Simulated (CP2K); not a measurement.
**SiRu in CP2K: the effect of functional**

The system is SiRu.

```
CELL_PARAMETERS angstrom
2.91612 0.00000 0.00000
0.00000 2.91612 0.00000
0.00000 0.00000 2.91612
ATOMIC_POSITIONS crystal
Ru 0.00000 0.00000 0.00000
Si 0.50000 0.50000 0.50000
```

The cell comes from a database or a generator and needn't be the stable form of this composition.

Alike in all runs:

```yaml
Program: CP2K 2026.2
Potentials_or_basis: POTENTIAL_UZH Ru GTH-PBE-q16, Si GTH-PBE-q4; TZVP-MOLOPT-PBE-GTH basis
Density_cutoff: 9184 eV
k_mesh: 9 × 9 × 9
Occupations: fermi-dirac, width 0.05 eV
Spin: no spin polarisation
```

| functional | pressure (GPa) |
| --- | --- |
| PBE | 7.4 |
| LDA | -0.4 |
| PBEsol | 2.0 |
| OLYP | ? |
| WC | 3.4 |
| PW91 | 8.3 |
| r2SCAN | 2.2 |

Problem. What does the run with functional OLYP give?

Solution. Pressure 0.5 GPa.

Caveats: the basis of atomic orbitals isn't converged, which shifts pressures, moduli and gaps; the potentials were made for another functional, which shifts forces and pressure (some runs).

Timing: 7 timed runs behind this (inputs of 2 atoms) needed 42 s to 1.7 min of wall time each (median 46 s), on one thread of Intel Xeon 6975P-C (Granite Rapids). For example: PBE single point, 42 s; r2SCAN band structure, 1.7 min. This isn't a like-for-like benchmark. The hosts were shared with other jobs.
